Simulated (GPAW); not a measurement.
TiTeSe:

```
Te Se Ti
1.0
     3.68513    0.00000    0.00000
    -1.84256    3.19141    0.00000
     0.00000    0.00000    6.63475
Te Se Ti
1 1 1
Direct
  0.66667 0.33333 0.25167
  0.33333 0.66667 0.76962
  0.00000 0.00000 0.97872
```

The cell comes from a database or a generator and needn't be the stable form of this composition.

```yaml
Program: GPAW 26.7.0
Task: relaxation of cell and atoms
Functional: PBEsol
Potentials_or_basis: PAW data sets generated in the run's folder for this functional
Cutoff: 600 eV
Basis: pw
k_mesh: 7 × 7 × 4
Occupations: fermi-dirac, width 0.05 eV
Spin: no spin polarisation
```

At the start: pressure -2.8 GPa; volume 26.01 Å³/atom.

Problem. How do energy, volume and symmetry change on relaxing?

Solution. Over 14 steps the energy falls by 19.6 meV/atom and the volume is 23.17 Å³/atom (-10.9 %); space group P3m1 (No. 156, to 0.05 Å).

The path:
| step | energy change (eV) | largest force (eV/Å) | pressure (GPa) | volume (Å³) |
| --- | --- | --- | --- | --- |
| 1 | 0.0000 | 0.0758 | -2.81 | 78.03 |
| 2 | -0.0084 | 0.0391 | -2.38 | 77.52 |
| 3 | -0.0290 | 0.3676 | 0.12 | 74.71 |
| 4 | -0.0318 | 0.3501 | 0.16 | 74.47 |
| 5 | -0.0459 | 0.0700 | -0.16 | 72.47 |
| 6 | -0.0458 | 0.0475 | -0.16 | 72.16 |
| 7 | -0.0461 | 0.0258 | -0.16 | 71.85 |
| 8 | -0.0470 | 0.0303 | -0.14 | 71.09 |
| 9 | -0.0493 | 0.0950 | -0.09 | 70.06 |
| 10 | -0.0527 | 0.1497 | -0.04 | 69.20 |
| 11 | -0.0567 | 0.1221 | -0.08 | 69.23 |
| 12 | -0.0586 | 0.0760 | -0.08 | 69.59 |
| 13 | -0.0587 | 0.0499 | -0.03 | 69.58 |
| 14 | -0.0587 | 0.0098 | 0.01 | 69.52 |

Final structure:
```yaml
crystal:
  lattice:
    - [3.57770, 0.00000, 0.00000]
    - [-1.78885, 3.09838, 0.00000]
    - [0.00000, 0.00000, 6.27143]
  atoms:
    - { symbol: Te, position: [0.66667, 0.33333, 0.27143] }
    - { symbol: Se, position: [0.33333, 0.66667, 0.74980] }
    - { symbol: Ti, position: [0.00000, 0.00000, 0.97876] }
```

Caveat: the real-space grid changes only in steps as the cell moves; this functional lacks dispersion, which binds the layers, so the pressure and a relaxed spacing across them are unreliable.

Time and hardware: the PBEsol cell relaxation behind this (3 atoms in its input) needed 9 min of wall time on one thread of Arm Neoverse V1. The host was shared with other jobs.
